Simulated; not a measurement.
LiBeSb (space group P6_3mc) relaxed with several functionals (plane waves to 420 eV, scalar-relativistic PAW, no spin-orbit coupling, symmetry kept). The database cell has 16.78 Å³/atom; its temperature or method isn't stated, so the comparison with it is no error of the functional. No moments.

```tsv
functional	conventional cell	V (Å³/atom)	against the database cell (%)	gap on mesh (eV)	largest moment (μB)
PBE	a = 4.165 Å, b = 4.165 Å, c = 6.771 Å, α = 90.00°, β = 90.00°, γ = 120.00°	16.95	1.0	0.92	0.00
PBEsol	a = 4.131 Å, b = 4.131 Å, c = 6.692 Å, α = 90.00°, β = 90.00°, γ = 120.00°	16.48	-1.8	0.83	0.00
PBE+D3(BJ)	a = 4.088 Å, b = 4.088 Å, c = 6.626 Å, α = 90.00°, β = 90.00°, γ = 120.00°	15.98	-4.8	0.86	0.00
```

Cost: 3 of the runs behind this (inputs of 6 atoms) took 26 to 36 s of wall time each, on one thread of Intel Xeon 6975P-C (Granite Rapids). The hosts were shared with other jobs. The program was a development build.
